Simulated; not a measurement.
Runs of the program on CsGeBr3. The structure is trigonal, space group R3m (No. 160). Conventional cell: a = 7.939 Å, b = 7.939 Å, c = 10.005 Å, α = 90.00°, β = 90.00°, γ = 120.00°. Cs (site symmetry 3m) has 12 Br at 3.97 to 4.09 Å as nearest neighbours. Br (site symmetry m) is surrounded by 1 Ge at 2.55 Å. Ge (site symmetry 3m) is surrounded by 3 Br at 2.55 Å. The cell comes from a database or a generator and needn't be the stable form of this composition.

| level | gap on the mesh (eV) | pressure (GPa) | relaxed volume (Å³/atom) |
| --- | --- | --- | --- |
| PBEsol+D4 | (c) | 0.0 | 31.83 |
| PBEsol+D3(BJ)-ATM | 1.96 | 0.0 | (a) |
| PBEsol+D3(BJ) | 1.95 | 0.0 | 31.26 |
| PBEsol | 2.01 | 0.0 | (b) |

Alike in all rows: task relaxation of cell and atoms; potentials or basis built-in PAW; no spin polarisation; cell relaxed; k mesh 5 × 5 × 5; cutoff (eV) 420; smearing fermi-dirac 0.05 eV.

Task: Estimate the missing entries.

Result: (a) 31.39; (b) 33.02; (c) 1.97.

Caveats: odd divisions of the mesh miss points on the zone boundary, where band edges often lie, so the gap on the mesh can be too wide; the plane-wave basis is chosen anew once the cell has moved, so the energies of steps on either side of that aren't comparable; spin-orbit coupling is left out, which moves the levels of the heavy elements; the PAW data sets come from PBE, with cores solved anew for the run's functional, which leaves a small shift of forces and pressure.

A k mesh can miss the band edges, and the runs leave out spin-orbit coupling on Br, Cs, Ge.

Cost: 4 timed runs behind this (inputs of 5 atoms) took 11 to 16 s of wall time each, on 2 threads of AMD EPYC 9R45 (Zen 5). For example: PBEsol+D3(BJ) cell relaxation, 11 s; PBEsol cell relaxation, 14 s; PBEsol+D4 cell relaxation, 16 s. Launch command: `dft run input.yaml --threads 2 --pin off --max-ram 5632MiB --backend cpu --events-out ev --progress --plain --runs-dir out`. This isn't a like-for-like benchmark. The hosts were shared, and the program was a development build.
